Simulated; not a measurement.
input.yaml

```yaml
crystal:
  lattice:
    - [6.8778514336, 0.0, 0.0]
    - [-3.4389257168, 5.956394065, 0.0]
    - [0.0, 0.0, 6.1480322355]
  atoms:
    - { symbol: Ta, position: [0.0, 0.0, 0.0] }
    - { symbol: Ta, position: [0.0, 0.5, 0.0] }
    - { symbol: Ta, position: [0.5, 0.0, 0.0] }
    - { symbol: Ta, position: [0.5, 0.5, 0.0] }
    - { symbol: Se, position: [0.3333333333, 0.1666666667, 0.7284966922] }
    - { symbol: Se, position: [0.3333333333, 0.6666666667, 0.7284966922] }
    - { symbol: Se, position: [0.8333333333, 0.1666666667, 0.7284966922] }
    - { symbol: Se, position: [0.8333333333, 0.6666666667, 0.7284966922] }
    - { symbol: Se, position: [0.1666666667, 0.3333333333, 0.2715033078] }
    - { symbol: Se, position: [0.1666666667, 0.8333333333, 0.2715033078] }
    - { symbol: Se, position: [0.6666666667, 0.3333333333, 0.2715033078] }
    - { symbol: Se, position: [0.6666666667, 0.8333333333, 0.2715033078] }
basis:
  ecutwfc: 420
kpoints:
  mp_grid: { grid: [6, 6, 6] }
hamiltonian:
  xc: pbe
  dispersion: d3bj
scf:
  occupations: { method: gaussian, width: 0.1 }
output:
  forces: true
  stress: true
  eigenvalues: true
```

Launched with
```bash
dft run input.yaml --threads 2 --pin off --max-ram 5120MiB --backend cpu --events-out ev --progress --plain --runs-dir out
```

Level of theory: DFT PBE+D3(BJ), scalar-relativistic, plane waves, PAW.

Part of what the program printed, abridged:

```
Pseudopotentials: kind: paw
Pseudopotential: Ta, paw, valence charge 13, recommended cutoff 420 eV (normal)
Pseudopotential: Se, paw, valence charge 16, recommended cutoff 420 eV (normal)
Functional definition: PBE
Crystal: 12 atoms, lattice volume = 251.868 Å³
Basis set: ecut = 420 eV, 4941 PW (Γ), exchange–correlation on 96×96×90 points (8 copies of the dense FFT grid, shifted against one another)
Bands: 108, of which v1, the nominal top of the filled ones, is band 90 counted from 1 (89 counted from 0)
Symmetry: 48 space group operations
Space group: P-3m1 (ITA 164), of the structure as read, at distance tolerance 6.3e-5 Å
k-points: 34 of 216
Initial density: superposition of atomic densities (neutral atoms: chi_scale 0, normalization atom), corrected by the library's trained network
Initial wavefunctions: pseudopotential atomic-orbital guess
Functional: x = pbe(κ = 0.804, μ = 0.21951497), c = pbe(β = 0.06672455)
SCF iter   1: F=—  HF=-83496.497232 eV  |F-HF|=—  |Δ(HF+E_count)|=         —  Δρ=2.20e-3  dr2=3.91e-2  ethr=1.77e-3  ⟨swp⟩=5.3  Hψ=14467  notcnv=0  defer=38
SCF iter   2: F=—  HF=-83496.497579 eV  |F-HF|=—  |Δ(HF+E_count)|=   3.47e-4  Δρ=1.30e-3  dr2=1.52e-2  ethr=2.17e-5  ⟨swp⟩=2.0  Hψ=5088  notcnv=0  defer=54
SCF iter   3: F=—  HF=-83496.495288 eV  |F-HF|=—  |Δ(HF+E_count)|=   2.29e-3  Δρ=2.42e-4  dr2=2.68e-4  ethr=8.43e-6  ⟨swp⟩=2.0  Hψ=4242  notcnv=0  defer=54
SCF iter   4: F=—  HF=-83496.495310 eV  |F-HF|=—  |Δ(HF+E_count)|=   2.16e-5  Δρ=6.25e-5  dr2=9.13e-6  ethr=1.49e-7  ⟨swp⟩=2.0  Hψ=4530  notcnv=0  defer=54
SCF iter   5: F=—  HF=-83496.495138 eV  |F-HF|=—  |Δ(HF+E_count)|=   1.72e-4  Δρ=1.18e-5  dr2=2.60e-7  ethr=5.07e-9  ⟨swp⟩=3.0  Hψ=6642  notcnv=0  defer=54
SCF iter   6: F=-83496.495138 eV  HF=-83496.495138 eV  |F-HF|=2.24e-8  |Δ(HF+E_count)|=   1.91e-7  Δρ=3.33e-6  dr2=1.91e-8  ethr=5.56e-11  ⟨swp⟩=9.1  Hψ=16165  notcnv=0
SCF 1 converged in 6 iterations: F = -83496.495138 eV  dr2 = 1.91e-8
SCF converged after 6 iterations
Free energy (F): -83496.495138 eV
Harris-Foulkes:  -83496.495138 eV  (|F-HF|=2.24e-8)
Internal energy: -83496.464893 eV  (E = F + TS)
E sigma→0 (E₀):  -83496.480016 eV
Entropy (-TS):   -0.030245 eV (-2.520 meV/atom)
Fermi energy:    12.559125 eV
--- Per-component energies (eV) ---
  E_band       = -3355.660606
  E_kinetic    = 2418.016594
  E_local      = -21135.969397  (includes V_loc(G=0)·N_el)
  E_nonlocal   = -4708.404919
  E_hartree    = 10189.594763
  E_xc         = -1712.444117
  E_vxc        = -1608.364046  (∫ρ·V_xc dr)
  E_paw        = -48876.472292  (= ΣΔE_a)
  E_vpaw       = 1299.890749  (= ΣTr[D̂ρ^β])
  E_aug_tail   = -0.004020  (compensation charges beyond the density's cutoff)
  E_ewald      = -19665.198636
  E_disp       = -5.582869  (pairwise vdW)
  E_smearing   = -0.030245  (= −TS)
--- Forces (eV/Å), atoms counted from 1 ---
  atom   1  Ta     0.00000000     0.00000000     0.00000000
  atom   2  Ta     0.00000000     0.00000000     0.00000000
  atom   3  Ta     0.00000000     0.00000000     0.00000000
  atom   4  Ta     0.00000000     0.00000000     0.00000000
  atom   5  Se     0.00000000     0.00000000    -0.00040050
  atom   6  Se     0.00000000     0.00000000    -0.00040050
  atom   7  Se     0.00000000     0.00000000    -0.00040050
  atom   8  Se     0.00000000     0.00000000    -0.00040050
  atom   9  Se     0.00000000     0.00000000     0.00040050
  atom  10  Se     0.00000000     0.00000000     0.00040050
  atom  11  Se     0.00000000     0.00000000     0.00040050
  atom  12  Se     0.00000000     0.00000000     0.00040050
--- Stress (GPa, compression-positive) ---
        0.000863       0.000000       0.000000
        0.000000       0.000863       0.000000
        0.000000       0.000000      -0.000720
  P = ⅓ Tr σ = 0.0003 GPa (0.003 kbar)
--- Band table (eV; the first three rows and the last of 34) ---
  k-point 0: bands = ["-56.1271", "-56.1185", "-56.1185", "-56.1185", "-35.3045", "-35.3045", "-35.3045", "-35.3039", "-35.3039", "-35.3039", "-35.3039", "-35.3039", "-35.3036", "-35.3036", "-35.3036", "-35.3033", "-35.3033", "-35.3022", "-35.3022", "-35.3022", "-35.2958", "-35.2958", "-35.2958", "-35.2953", "-35.2953", "-35.2953", "-35.2953", "-35.2949", "-35.2949", "-35.2949", "-35.2949", "-35.2947", "-35.2936", "-35.2936", "-35.2936", "-35.2934", "-35.2934", "-35.2934", "-35.2932", "-35.2932", "-35.2932", "-35.2931", "-35.2931", "-35.2931", "-22.7978", "-22.7978", "-22.7978", "-22.6335", "-22.6335", "-22.6335", "-22.5849", "-22.5837", "-22.5837", "-22.5386", "-22.5386", "-22.5386", "-2.43 ...
  k-point 1: bands = ["-56.1271", "-56.1185", "-56.1185", "-56.1185", "-35.3047", "-35.3047", "-35.3047", "-35.3040", "-35.3040", "-35.3038", "-35.3038", "-35.3038", "-35.3034", "-35.3034", "-35.3034", "-35.3031", "-35.3031", "-35.3023", "-35.3023", "-35.3023", "-35.2957", "-35.2957", "-35.2957", "-35.2954", "-35.2954", "-35.2954", "-35.2953", "-35.2950", "-35.2950", "-35.2948", "-35.2948", "-35.2948", "-35.2936", "-35.2936", "-35.2936", "-35.2933", "-35.2933", "-35.2933", "-35.2932", "-35.2932", "-35.2932", "-35.2931", "-35.2931", "-35.2931", "-22.7978", "-22.7978", "-22.7978", "-22.6335", "-22.6335", "-22.6335", "-22.5849", "-22.5837", "-22.5837", "-22.5386", "-22.5386", "-22.5386", "-2.36 ...
  k-point 2: bands = ["-56.1271", "-56.1185", "-56.1185", "-56.1185", "-35.3049", "-35.3049", "-35.3049", "-35.3041", "-35.3041", "-35.3035", "-35.3035", "-35.3035", "-35.3032", "-35.3032", "-35.3032", "-35.3030", "-35.3030", "-35.3026", "-35.3026", "-35.3026", "-35.2957", "-35.2957", "-35.2957", "-35.2954", "-35.2954", "-35.2954", "-35.2952", "-35.2951", "-35.2951", "-35.2949", "-35.2948", "-35.2948", "-35.2936", "-35.2936", "-35.2936", "-35.2933", "-35.2933", "-35.2933", "-35.2932", "-35.2932", "-35.2932", "-35.2932", "-35.2932", "-35.2932", "-22.7978", "-22.7978", "-22.7978", "-22.6335", "-22.6335", "-22.6335", "-22.5850", "-22.5837", "-22.5837", "-22.5386", "-22.5386", "-22.5386", "-2.15 ...
  k-point 33: bands = ["-56.1218", "-56.1218", "-56.1218", "-56.1175", "-35.3048", "-35.3041", "-35.3041", "-35.3041", "-35.3036", "-35.3036", "-35.3036", "-35.3036", "-35.3036", "-35.3036", "-35.3036", "-35.3036", "-35.3027", "-35.3027", "-35.3027", "-35.3023", "-35.2952", "-35.2952", "-35.2952", "-35.2949", "-35.2949", "-35.2949", "-35.2946", "-35.2946", "-35.2946", "-35.2945", "-35.2945", "-35.2945", "-35.2942", "-35.2942", "-35.2942", "-35.2940", "-35.2938", "-35.2938", "-35.2938", "-35.2936", "-35.2936", "-35.2936", "-35.2936", "-35.2936", "-22.7325", "-22.7325", "-22.7083", "-22.7083", "-22.7083", "-22.6255", "-22.6255", "-22.6255", "-22.5560", "-22.5560", "-22.5560", "-22.5330", "-1.0 ...
```

The calculation finished and met its thresholds.

It took 12 s on 2 threads of Intel(R) Xeon(R) Platinum 8488C (Sapphire Rapids), on a shared host, peak memory 1.1 GiB.

Spin–orbit coupling is left out, which can shift energies with elements as heavy as these.